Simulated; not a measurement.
Ta2O5, space group Pmmm, a band structure

Computed with an electronic-structure code through its Python package.

Run as a notebook:

```python
from dataclasses import dataclass
from pathlib import Path
import warnings

import dft as az
from ase import Atoms
from ase.io.cube import read_cube_data
from ase.units import Bohr
import matplotlib.pyplot as plt
import numpy as np


@dataclass(frozen=True)
class Settings:
    functional: str = "pbe"
    mesh: tuple[int, ...] = (6, 6, 4)
    extra_bands: int = 8
```

```python
settings = Settings()
```

```python
warnings.simplefilter("ignore", az.DeckWarning)
```

```python
atoms = Atoms(
    ["Ta", "Ta", "O", "O", "O", "O", "O"],
    scaled_positions=[
        (0.5, 0.0, 0.5),
        (0.0, 0.0, 0.0),
        (0.0, 0.0, 0.319),
        (0.0, 0.0, 0.681),
        (0.5, 0.5, 0.5),
        (0.5, 0.0, 0.0),
        (0.0, 0.5, 0.0),
    ],
    cell=[
        (3.677, 0.0, 0.0),
        (0.0, 3.897, 0.0),
        (0.0, 0.0, 6.217),
    ],
    pbc=True,
)
xtal = az.Crystal.from_ase(atoms)
```

```python
xtal.resolved().sites[-1]
```

    Site(symbol='O', position=(0.0, 0.5, 0.0), moment=None, axis=None, held=None, saved=None)

```python
path = [
    ("G", (0.0, 0.0, 0.0)),
    ("X", (0.5, 0.0, 0.0)),
    ("S", (0.5, 0.5, 0.0)),
    ("Y", (0.0, 0.5, 0.0)),
    ("G", (0.0, 0.0, 0.0)),
    ("Z", (0.0, 0.0, 0.5)),
    ("U", (0.5, 0.0, 0.5)),
]
job = (
    xtal.calculation()
    .pseudopotentials("paw")
    .functional(settings.functional)
    .occupations(az.OccupationsMethod.FIXED)
    .kpoints(*settings.mesh, center="gamma")
    .basis(34 * az.Ry)
    .band_structure([point for _, point in path], intervals=8)
    .scf(extra_bands=settings.extra_bands)
    .density()
    .output_files(volumetric_format="cube")
)
out = job.run()
summary = out.report
```

```python
summary["kpoints_frac"][:4]
```

    [[0.0, 0.0, 0.0], [0.0, 0.0, 0.25], [0.0, 0.0, -0.5], [0.0, 0.16666666666666666, 0.0]]

```python
summary["n_electrons"]
```

    56.0

```python
energy = summary["free_energy_ev"]
print("F of the Ta2O5 cell: {:.6f} eV = {:.6f} Ry = {:.6f} Ha".format(energy, energy / 13.605693, energy / 27.211386))
print("Fermi level {:.4f} eV, {} k-points, {} symmetry operations".format(summary["fermi_energy_ev"], summary["n_kpoints"], summary["n_symmetry_ops"]))
```

    F of the Ta2O5 cell: -22706.758197 eV = -1668.915960 Ry = -834.457980 Ha
    Fermi level 9.2587 eV, 48 k-points, 8 symmetry operations

```python
folder = Path(out.write_results("cubes"))
print("\n".join((folder / "rho.cube").read_text().splitlines()[: 6 + 6]))
values, cube_atoms = read_cube_data(str(folder / "rho.cube"))
print("electrons from the file:", round(values.mean() * cube_atoms.get_volume() / Bohr ** 3, 3))

problems = list(summary["published_state_doubts"])
if not summary["converged"] or summary.get("closed_by") != "deck_thresholds":
    problems.append("loop closed by " + str(summary.get("closed_by")))
print("accepted" if not problems else f"check before use: {problems}")
```

    dft rho
    values in e/bohr^3 (x slowest, z fastest)
        7    0.000000    0.000000    0.000000
       27    0.257353    0.000000    0.000000
       30    0.000000    0.245475    0.000000
       45    0.000000    0.000000    0.261076
       73   73.000000    3.474261    0.000000    5.874214
       73   73.000000    0.000000    0.000000    0.000000
        8    8.000000    0.000000    0.000000    3.747748
        8    8.000000    0.000000    0.000000    8.000679
        8    8.000000    3.474261    3.682131    5.874214
        8    8.000000    3.474261    0.000000    0.000000
    electrons from the file: 56.0
    accepted

```python
bands = out.band_structure()
fermi = bands.fermi_energy_ev
print(f"zero of the bands: {fermi:.3f} eV, the Fermi level found on the SCF mesh")
reciprocal = 2 * np.pi * np.linalg.inv(out.lattice.cell_ang).T
steps = np.linalg.norm(np.diff(bands.kpoints_frac @ reciprocal, axis=0), axis=1)
distance = np.concatenate([[0], np.cumsum(steps)])
fig, ax = plt.subplots(figsize=(5, 4))
for channel, colour in zip(bands.channels, ("C0", "C3")):
    ax.plot(distance, channel.eigenvalues_ev - fermi, colour, lw=1)
ax.set_xticks(distance[::8], [label for label, _ in path])
ax.set(ylim=(-8, 8), ylabel="E - E_F (eV)", xlim=(0, distance[-1]))
ax.grid(axis="x")
fig.savefig("bands.png", dpi=100)
first = bands.channels[0].eigenvalues_ev - fermi
near = np.argsort(np.abs(first.mean(axis=0)))[:4]
for band in sorted(near):
    print(f"band {band + 1}: {first[:, band].min():.3f} to {first[:, band].max():.3f} eV")
```

    zero of the bands: 9.259 eV, the Fermi level found on the SCF mesh
    band 26: -2.213 to -0.910 eV
    band 27: -1.430 to -0.828 eV
    band 28: -1.153 to -0.001 eV
    band 29: 0.210 to 1.030 eV

Absolute energies stand on the zero of these potentials, so only differences at equal settings mean something. A total without «per atom» is that of the cell as typed. Spin is left out of this run. The computed bands are complete only to about 5.5 eV above the Fermi level. With fixed filling the reported Fermi level is the top filled level among the k-points of the SCF. Only differences from the Fermi energy are physical; the zero of the scale is a convention. Grid values close to the nuclei reflect the PAW or pseudopotential construction, not the all-electron fields. The starting cell is as deposited in a crystallographic database; the results hold for this polymorph, which needn't be the stable one. Levels are Kohn-Sham eigenvalues on this mesh, without spin-orbit coupling. Timing: 29 s on 1 thread of Arm Neoverse N1, on a shared host, peak memory 0.53 GiB.
